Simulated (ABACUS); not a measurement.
## AgAu under changes of volume

One of the cells (17.408 Å³/atom); the others are scaled copies at fixed shape and fractional positions:

```
Au Ag
1.0
     1.45759    0.84154    4.73064
    -1.45759    0.84154    4.73064
     0.00000   -1.68308    4.73064
Au Ag
1 1
Cartesian
  0.0000 0.0000 7.0960
  0.0000 0.0000 0.0000
```

The cell comes from a database or a generator and needn't be the stable form of this composition.

| Item | Value |
| --- | --- |
| Program | ABACUS 3.10.1 |
| Functional | PBE |
| Potentials or basis | PseudoDojo NC SR 0.4.1 PBE standard |
| Cutoff | 1116 eV |
| Density cutoff | 4463 eV |
| Basis | plane waves |
| k mesh | 11 × 11 × 11 |
| Occupations | fermi-dirac, width 0.05 eV |
| Spin | no spin polarisation |

```csv
volume (Å³/atom),energy over the lowest point (meV/atom),pressure (GPa)
16.364,52.23,12.6
16.712,28.82,8.9
17.060,?,?
17.408,3.58,2.9
17.756,0.00,0.4
18.104,1.45,-1.8
18.453,7.32,-3.7
```

Question: What does the run at 17.060 Å³/atom give?

Answer: Energy over the lowest point 12.91 meV/atom; pressure 5.7 GPa.

Worked out: A Birch-Murnaghan fit of order 3 (a polynomial in V^(-2/3)) to the other rows has its minimum at 17.82 Å³/atom with B0 = V·E''(V) = 115 GPa and B' = 5.9 at fixed shape and positions, which overstates the stiffness. It gives 12.91 meV/atom at 17.060 Å³/atom, against the run's 12.91, and -dE/dV = 5.7 GPa, against 5.7.

Energies are extrapolated to zero smearing.

Run times: 7 timed runs behind this (PBE equation of state; inputs of 2 atoms) took 85 s to 1.7 min of wall time each (median 99 s), on 4 MPI ranks of AMD EPYC 7R43 (Zen 3). Launch command: `OMP_NUM_THREADS=1 mpirun -np 4 abacus > log`. The hosts were shared, so the times are rough.
